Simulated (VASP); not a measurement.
# Ta2C (P-3m1) in VASP: settings compared

Aim: see how the results for Ta2C move with the level of theory and the settings. Levels: PBE, r2SCAN. Tasks: relaxation of cell and atoms.

Program: VASP 6.6.1. These are calculated values, not measurements. Logs are shortened: lines on timing, memory, paths and dates and some standing lists are left out, and cuts for length are marked.

### Step 1. The structure

It takes space group P-3m1 (No. 164, trigonal). Conventional cell: a = 3.119 Å, b = 3.119 Å, c = 4.959 Å, α = 90.00°, β = 90.00°, γ = 120.00°. Ta (site symmetry 3m) is surrounded by 3 C at 2.20 Å. C (site symmetry -3m) has 6 Ta at 2.20 Å as nearest neighbours.

### Step 2. Relaxation of cell and atoms, PBE

Contents of INCAR:

```
SYSTEM = Ta2C
PREC = Accurate
ENCUT = 300
EDIFF = 1E-7
ISMEAR = 1
SIGMA = 0.1
LREAL = .FALSE.
LASPH = .TRUE.
NELM = 80
ALGO = Normal
ISIF = 3
LWAVE = .FALSE.
LCHARG = .FALSE.
GGA = PE
IBRION = 2
NSW = 90
EDIFFG = -0.005
```

Contents of KPOINTS:

```
regular mesh
0
G
  8 8 4
  0 0 0
```

Contents of POSCAR:

```
Ta2C                                    
1.0
    3.1190344976     -0.0000000000      0.0000000000
   -1.5595172488      2.7011631102     -0.0000000000
   -0.0000000000      0.0000000000      4.9594009455
  Ta              C             
     2     1
Direct
     0.3333333332999970    0.6666666667000030    0.2535323281275971
     0.6666666667000030    0.3333333332999970    0.7464676718724028
     0.0000000000000000    1.0000000000000000    1.0000000000000000
```

Potentials or basis: VASP PAW PBE potentials, release 64 (Ta_pv, C_s).

The run is started by

```console
$ cat potpaw_PBE.64/Ta_pv/POTCAR potpaw_PBE.64/C_s/POTCAR > POTCAR
$ mpirun -np 1 vasp_std > vasp.out
```

OUTCAR:

```text
SYSTEM = Ta2C
   PREC = Accurate
   ENCUT = 300
   EDIFF = 1E-7
   ISMEAR = 1
   LREAL = .FALSE.
   LASPH = .TRUE.
   NELM = 80
   ISIF = 3
   GGA = PE
   IBRION = 2
   NSW = 90
   EDIFFG = -0.005

 ion  position               nearest neighbor table
   1  0.333  0.667  0.254-   3 2.20   3 2.20   3 2.20   2 3.04   2 3.04   2 3.04   2 3.09   2 3.09
                             2 3.09
   2  0.667  0.333  0.746-   3 2.20   3 2.20   3 2.20   1 3.04   1 3.04   1 3.04   1 3.09   1 3.09
                             1 3.09
   3  0.000  0.000  0.000-   1 2.20   2 2.20   1 2.20   2 2.20   2 2.20   1 2.20

  LATTYP: Found a hexagonal cell.
 ALAT       =     3.1190344976
 C/A-ratio  =     1.5900436335

  Lattice vectors:

 A1 = (   3.1190344976,   0.0000000000,   0.0000000000)
 A2 = (  -1.5595172488,   2.7011631102,   0.0000000000)
 A3 = (   0.0000000000,   0.0000000000,   4.9594009455)

Analysis of symmetry for initial positions (statically):
=====================================================================
 Subroutine PRICEL returns:
 Original cell was already a primitive cell.

 Routine SETGRP: Setting up the symmetry group for a
 hexagonal supercell.

 Subroutine GETGRP returns: Found 12 space group operations
 (whereof 12 operations were pure point group operations)
 out of a pool of 24 trial point group operations.

The static configuration has the point symmetry D_3d.

Analysis of symmetry for dynamics (positions and initial velocities):
=====================================================================
 Subroutine PRICEL returns:
 Original cell was already a primitive cell.

 Routine SETGRP: Setting up the symmetry group for a
 hexagonal supercell.

 Subroutine GETGRP returns: Found 12 space group operations
 (whereof 12 operations were pure point group operations)
 out of a pool of 24 trial point group operations.

The dynamic configuration has the point symmetry D_3d.

 Subroutine INISYM returns: Found 12 space group operations
 (whereof 12 operations are pure point group operations),
 and found     1 'primitive' translations

----------------------------------------------------------------------------------------

                                     Primitive cell

  volume of cell :      41.7831

  direct lattice vectors                    reciprocal lattice vectors
     3.119034498  0.000000000  0.000000000     0.320612036  0.185105445  0.000000000
    -1.559517249  2.701163110  0.000000000     0.000000000  0.370210890  0.000000000
     0.000000000  0.000000000  4.959400945     0.000000000  0.000000000  0.201637256

  length of vectors
     3.119034498  3.119034498  4.959400945     0.370210890  0.370210890  0.201637256

  position of ions in fractional coordinates (direct lattice)
     0.333333333  0.666666667  0.253532328
     0.666666667  0.333333333  0.746467672
     0.000000000  0.000000000  0.000000000

  ion indices of the primitive-cell ions
   primitive index   ion index
                 1           1
                 2           2
                 3           3

----------------------------------------------------------------------------------------

 KPOINTS: regular mesh

Automatic generation of k-mesh.
 Grid dimensions read from file:
 generate k-points for:    8    8    4

 Generating k-lattice:

  Cartesian coordinates                     Fractional coordinates (reciprocal lattice)
     0.040076504  0.023138181  0.000000000     0.125000000 -0.000000000  0.000000000
     0.000000000  0.046276361  0.000000000     0.000000000  0.125000000  0.000000000
     0.000000000  0.000000000  0.050409314     0.000000000  0.000000000  0.250000000

  Length of vectors
     0.046276361  0.046276361  0.050409314

  Shift w.r.t. Gamma in fractional coordinates (k-lattice)
     0.000000000  0.000000000  0.000000000

 Subroutine IBZKPT returns following result:
 ===========================================

 Found     35 irreducible k-points:

 Following reciprocal coordinates:
            Coordinates               Weight
  0.000000  0.000000  0.000000      1.000000
  0.125000  0.000000  0.000000      6.000000
  0.250000  0.000000  0.000000      6.000000
  0.375000  0.000000  0.000000      6.000000
  0.500000  0.000000  0.000000      3.000000
  0.125000  0.125000  0.000000      6.000000
[... 16 lines left out ...]
 -0.125000  0.500000  0.250000     12.000000
  0.250000  0.250000  0.250000     12.000000
 [... further k-points ...]
   k-points           NKPTS =     35   k-points in BZ     NKDIM =     35   number of bands    NBANDS=     17
   number of dos      NEDOS =    301   number of ions     NIONS =      3
   total plane-waves  NPLWV =   9072
   dimension x,y,z NGX =    18 NGY =   18 NGZ =   28
   dimension x,y,z NGXF=    36 NGYF=   36 NGZF=   56
   ions per type =               2   1
   NGX,Y,Z   is equivalent  to a cutoff of   9.59,  9.59,  9.39 a.u.
   NGXF,Y,Z  is equivalent  to a cutoff of  19.19, 19.19, 18.77 a.u.
 SYSTEM =  Ta2C
   PREC   = accura    normal or accurate (medium, high low for compatibility)
   ISTART =      0    job   : 0-new  1-cont  2-samecut
   ICHARG =      2    charge: 1-file 2-atom 10-const
   ISPIN  =      1    spin polarized calculation?
   LNONCOLLINEAR =      F non collinear calculations
   LSORBIT =      F    spin-orbit coupling
   LASPH  =      T    aspherical Exc in radial PAW
   ENCUT  =  300.0 eV  22.05 Ry    4.70 a.u.   4.40  4.40  7.00*2*pi/ulx,y,z
   NELM   =     80;   NELMIN=  2; NELMDL= -5     # of ELM steps
   EDIFF  = 0.1E-06   stopping-criterion for ELM
   LREAL  =      F    real-space projection
   EDIFFG = -.5E-02   stopping-criterion for IOM
   NSW    =     90    number of steps for IOM
   IBRION =      2    ionic relax: 0-MD 1-quasi-New 2-CG
   NFREE  =      1    steps in history (QN), initial steepest desc. (CG)
   ISIF   =      3    stress and relaxation
   ISYM   =      2    0-nonsym 1-usesym 2-fastsym
   POTIM  = 0.5000    time-step for ionic-motion
   TEBEG  =    0.0;   TEEND  =   0.0 temperature during run
   PSTRESS=    0.0 pullay stress
   NELECT =      26.0000    total number of electrons
   NUPDOWN=      -1.0000    fix difference up-down
   EMIN   =  10.00;   EMAX   =-10.00  energy-range for DOS
   EFERMI =   0.00;   METHOD = LEGACY
   ISMEAR =     1;   SIGMA  =   0.10  broadening in eV -4-tet -1-fermi 0-gaus
   EFERMI_NEDOS =   21; number of points for ismear=-14 and -15
   IALGO  =     38    algorithm
   IMIX   =      4    mixing-type and parameters
     AMIX     =   0.40;   BMIX     =  1.00
     AMIX_MAG =   1.60;   BMIX_MAG =  1.00
  volume/ion in A,a.u.               =      13.93        93.99
  Fermi-wavevector in a.u.,A,eV,Ry     =   1.397653  2.641180 26.578063  1.953433
  Thomas-Fermi vector in A             =   2.520888
   LORBIT       =      0    0 simple, 1 ext, 2 COOP (PROOUT), +10 PAW based schemes
   GGA     = PE    functional components
   LHFCALC =     F    Hartree Fock is set to
   AEXX    =    0.0000 exact exchange contribution
   IVDW    =     0    specifies the selected vdW correction
   LEPSILON=     F    determine dielectric tensor
   LRPA    =     F    only Hartree local field effects (RPA)
 conjugate gradient relaxation of ions
 non-spin polarized calculation
 Methfessel and Paxton  Order N= 1 SIGMA  =   0.10
  energy-cutoff  :      300.00
  volume of cell :       41.78
 maximum number of plane-waves:       513
 NGX is ok and might be reduce to    18
   NGX =  9   NGY =  9   NGZ = 15

--------------------------------------- Ionic step        1  -------------------------------------------

 number of electron      25.9999991 magnetization

 Free energy of the ion-electron system (eV)
  ---------------------------------------------------
  ext. energy  EPLUGINS =         0.00000000
  ---------------------------------------------------
  free energy    TOTEN  =       -34.65355663 eV

  energy without entropy =      -34.65225785  energy(sigma->0) =      -34.65312370

------------------------ aborting loop because EDIFF is reached ----------------------------------------

  FORCE on cell =-STRESS in cart. coord.  units (eV):
  Direction    XX          YY          ZZ          XY          YZ          ZX
  --------------------------------------------------------------------------------------
  -------------------------------------------------------------------------------------
  Total        0.0095425      0.0095425      0.0318592      0.0000000      0.0000000      0.0000000
  in kB        0.3659102      0.3659102      1.2216455      0.0000000      0.0000000      0.0000000
  external PRESSURE =       0.6511553 kB  Pullay stress =       0.0000000 kB
[... 59 lines left out ...]
  energy  without entropy=      -34.6522589644  energy(sigma->0) =      -34.65311534

--------------------------------------- Ionic step        3  -------------------------------------------

 number of electron      25.9999991 magnetization

 Free energy of the ion-electron system (eV)
  ---------------------------------------------------
  ext. energy  EPLUGINS =         0.00000000
  ---------------------------------------------------
  free energy    TOTEN  =       -34.65355991 eV

  energy without entropy =      -34.65226519  energy(sigma->0) =      -34.65312834

 E-fermi :   6.7443     XC(G=0): -12.7087

 val. band max:        6.7395248708   @ k =   0.0000   0.0000   0.2500
 cond. band min:       6.7584298110   @ k =   0.3750   0.1250   0.5000
 fundamental gap:      0.0189049402
 Fermi energy:         6.7443214898

 k-point     1 :       0.0000    0.0000    0.0000
  band No.  band energies     occupation
      1     -28.1978      2.00000
      2     -27.5569      2.00000
      3     -27.5569      2.00000
      4     -27.4496      2.00000
      5     -27.4496      2.00000
      6     -27.3637      2.00000
[... 9 lines left out ...]
     16       7.7888     -0.00000
     17       8.9758      0.00000
[... 443 lines left out ...]
      1     -28.0464      2.00000
      2     -28.0199      2.00000
      3     -27.8158      2.00000
      4     -27.7359      2.00000
      5     -27.6452      2.00000
      6     -27.5129      2.00000
[... 9 lines left out ...]
     16       9.9824      0.00000
     17      11.3752      0.00000

 [... further k-points ...]

------------------------ aborting loop because EDIFF is reached ----------------------------------------

  FORCE on cell =-STRESS in cart. coord.  units (eV):
  Direction    XX          YY          ZZ          XY          YZ          ZX
  --------------------------------------------------------------------------------------
  -------------------------------------------------------------------------------------
  Total       -0.0062076     -0.0062076      0.0059971      0.0000000      0.0000000      0.0000000
  in kB       -0.2379713     -0.2379713      0.2299028      0.0000000      0.0000000      0.0000000
  external PRESSURE =      -0.0820133 kB  Pullay stress =       0.0000000 kB
[... 18 lines left out ...]
  FREE ENERGIE OF THE ION-ELECTRON SYSTEM (eV)
  ---------------------------------------------------
  free  energy   TOTEN  =       -34.6535599127 eV

  energy  without entropy=      -34.6522651903  energy(sigma->0) =      -34.65312834

 reached required accuracy - stopping structural energy minimisation
```

It took 20 s on 1 thread of Intel Xeon Platinum 8375C at 2.90GHz (Ice Lake), shared host; peak memory 0.13 GiB.

The run converged, but some of its settings lie outside the range that counts as converged, so its numbers aren't taken as properties of the crystal.

What came out:

```yaml
Free_energy: -34.6536 eV
Relaxed_volume: 13.93 Å³/atom
Relaxed_cell: a = 3.119 Å, b = 3.119 Å, c = 4.960 Å, α = 90.00°, β = 90.00°, γ = 120.00°
Space_group_after_relaxing_to_0.05_Å: P-3m1 (No. 164)
Energy_gained_by_relaxing: 0.0 meV/atom
Ionic_steps: 3
Band_gap_on_the_k_mesh: none (metal or under the smearing width)
```

Caveat: the cutoff is under 1.25 times the usual one of these potentials, so pressure, stress and relaxed cells hold a basis-set (Pulay) error.

### Step 3. Relaxation of cell and atoms, r2SCAN

This run uses another cell than the first one, of 13.77 Å³/atom, 0.989 times its volume.

Contents of INCAR:

```
PREC = Accurate
ENCUT = 600
EDIFF = 1E-6
ISMEAR = 1
SIGMA = 0.1
LREAL = F
LASPH = T
NELM = 80
ALGO = Normal
ISIF = 3
LWAVE = F
LCHARG = F
METAGGA = R2SCAN
LMIXTAU = T
IBRION = 2
NSW = 90
EDIFFG = -0.01
```

Contents of KPOINTS:

```
regular mesh
0
Gamma
  15 15 8
```

Contents of POSCAR:

```
Ta2C
1.0
    3.1059000000      0.0000000000      0.0000000000
   -1.5529500000      2.6897883016      0.0000000000
    0.0000000000      0.0000000000      4.9464000000
Ta C
2 1
Direct
    0.3333333333      0.6666666667      0.2520100000
    0.6666666667      0.3333333333      0.7479900000
    0.0000000000      0.0000000000      0.0000000000
```

Potentials or basis: VASP PAW PBE potentials, release 64 (Ta_pv, C).

The run is started by

```console
$ cat potpaw_PBE.64/Ta_pv/POTCAR potpaw_PBE.64/C/POTCAR > POTCAR
$ mpirun -np 1 vasp_std > vasp.out
```

Wall time 36 min (1 thread of Intel Xeon Platinum 8259CL at 2.50GHz (Skylake/Cascade Lake), shared host); peak memory 0.32 GiB.

Results (log left out):

* Free energy: -109.1708 eV
* Relaxed volume: 13.83 Å³/atom
* Relaxed cell: a = 3.113 Å, b = 3.113 Å, c = 4.947 Å, α = 90.00°, β = 90.00°, γ = 120.00°
* Space group after relaxing (to 0.05 Å): P-3m1 (No. 164)
* Energy gained by relaxing: 1.3 meV/atom
* Ionic steps: 5
* Pressure after relaxing: 0.0 GPa
* Band gap on the k mesh: none (metal or under the smearing width)

The path:
| step | energy change (eV) | largest force (eV/Å) | pressure (GPa) | volume (Å³) |
| --- | --- | --- | --- | --- |
| 1 | 0.0000 | 0.3163 | 1.82 | 41.32 |
| 2 | 0.0119 | 0.3601 | -5.43 | 42.26 |
| 3 | -0.0032 | 0.0937 | -0.54 | 41.61 |
| 4 | -0.0036 | 0.0465 | 0.26 | 41.45 |
| 5 | -0.0038 | 0.0014 | 0.00 | 41.50 |

Final structure:
```xyz
3
Lattice="3.1126 0.0000 0.0000 -1.5563 2.6956 0.0000 0.0000 0.0000 4.9466" Properties=species:S:1:pos:R:3 pbc="T T T"
Ta    0.0000    1.7971    1.2550
Ta    1.5563    0.8985    3.6917
C     0.0000    0.0000    0.0000
```

Levels at points of the mesh, in eV from the Fermi level:
```csv
k point,band 9,band 10,band 11,band 12,band 13,band 14,band 15,band 16,band 17
"(0.00, 0.00, 0.00)",-3.84,-3.84,-3.52,0.01,0.50,0.50,1.16,1.16,2.43
"(0.00, 0.00, 0.50)",-4.10,-4.10,-1.98,-1.80,-0.24,-0.24,2.97,2.97,3.61
```

Caveat: the PAW data sets were made with another functional, which shifts forces and pressure a little. Spin-orbit coupling is left out, which matters for the levels of Ta.

### Step 4. Relaxation of cell and atoms, r2SCAN

This run uses another cell than the first one, of 13.83 Å³/atom, 0.993 times its volume.

INCAR: that of step 3 with these lines changed.

```diff
@@ -2,3 +2,3 @@
 ENCUT = 600
-EDIFF = 1E-6
+EDIFF = 1E-7
 ISMEAR = 1
@@ -16,2 +16,2 @@
 NSW = 90
-EDIFFG = -0.01
+EDIFFG = -0.005
```

KPOINTS is that of step 3.

Contents of POSCAR:

```
Ta2C                                    
1.0
    3.1126268233      0.0000000000      0.0000000000
   -1.5563134116      2.6956139014      0.0000000000
    0.0000000000     -0.0000000000      4.9466264148
  Ta              C             
     2     1
Direct
     0.3333333332999970    0.6666666667000030    0.2536997165316294
     0.6666666667000030    0.3333333332999970    0.7463002834683706
     0.0000000000000000    0.0000000000000000    0.0000000000000000
```

The run is started by

```console
$ cat potpaw_PBE.64/Ta_pv/POTCAR potpaw_PBE.64/C/POTCAR > POTCAR
$ mpirun -np 1 vasp_std > vasp.out
```

Wall time 12 min (1 thread of Intel Xeon Platinum 8259CL at 2.50GHz (Skylake/Cascade Lake), shared host); peak memory 0.31 GiB.

Results (log left out):

| Quantity | Value |
| --- | --- |
| Free energy | -109.1710 eV |
| Pressure after relaxing | 0.0 GPa |
| Band gap on the k mesh | none (metal or under the smearing width) |

Final structure:
```
Ta C
1.0
     3.11263    0.00000    0.00000
    -1.55631    2.69561    0.00000
     0.00000    0.00000    4.94663
Ta C
2 1
Direct
  0.33333 0.66667 0.25370
  0.66667 0.33333 0.74630
  0.00000 0.00000 0.00000
```

Levels at points of the mesh, in eV from the Fermi level:
```tsv
k point	band 10	band 11	band 12	band 13	band 14	band 15	band 16	band 17
(0.00, 0.00, 0.00)	-3.84	-3.52	0.01	0.50	0.50	1.16	1.16	2.43
(0.00, 0.00, 0.50)	-4.10	-1.98	-1.80	-0.24	-0.24	2.97	2.97	3.61
```

Caveat: the relaxation stopped at its first step, so nothing moved; the PAW data sets were made with another functional, which shifts forces and pressure a little. Spin-orbit coupling is left out, which matters for the levels of Ta.
